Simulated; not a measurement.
Here is a calculation.

input.yaml

```yaml
crystal:
  lattice:
    - [-2.2236166581, 2.2236166581, 5.0517630417]
    - [2.2236166581, -2.2236166581, 5.0517630417]
    - [2.2236166581, 2.2236166581, -5.0517630417]
  atoms:
    - { symbol: Ir, position: [0.23877015, 0.23877015, 0.0] }
    - { symbol: La, position: [0.57852601, 0.57852601, 0.0] }
    - { symbol: Ge, position: [0.00048547, 0.00048547, 0.0] }
    - { symbol: Ge, position: [0.84262793, 0.34262793, 0.5] }
    - { symbol: Ge, position: [0.34262793, 0.84262793, 0.5] }
hamiltonian:
  xc: pbesol
  pseudopotentials: { kind: paw }
kpoints:
  mp_grid: { grid: [8, 8, 8] }
  band_path:
    path:
      - [[0.0, 0.0, 0.0], [0.5, -0.5, 0.0], [0.5, -0.5, 0.0968732565], [0.2984366283, -0.2984366283, 0.2984366283], [0.0, 0.0, 0.0], [0.5, 0.5, -0.5], [0.7015633717, 0.2984366283, -0.2984366283], [0.5, 0.0, 0.0], [0.75, -0.25, -0.25], [0.9031267435, 0.0968732565, -0.5], [0.5, 0.5, -0.5]]
      - [[0.5, -0.5, 0.0], [0.75, -0.25, -0.25]]
    npoints: 14
scf:
  occupations: { method: fermi_dirac, width: 0.05 }
  n_extra_bands: 12
output:
  forces: true
  stress: true
  eigenvalues: true
  fatbands: true
  write_density: true
  write_potential: true
  elf: true
  volumetric_format: npy
```

Potentials or basis: built-in PAW.

Launch:

```bash
$ dft run input.yaml --threads 2 --pin off --max-ram 5632MiB --backend cpu --events-out ev --progress --plain --runs-dir out
```

(1) Estimate the band gap on the k mesh.

(2) Estimate the largest force.

(3) Predict the pressure.

Results:

(1) none (metal or under the smearing width).

(2) 0.042 eV/Å.

(3) -2.4 GPa.

Caveat: spin-orbit coupling is left out, which moves the levels of the heavy elements; the PAW data sets come from PBE, with cores solved anew for the run's functional, which leaves a small shift of forces and pressure.
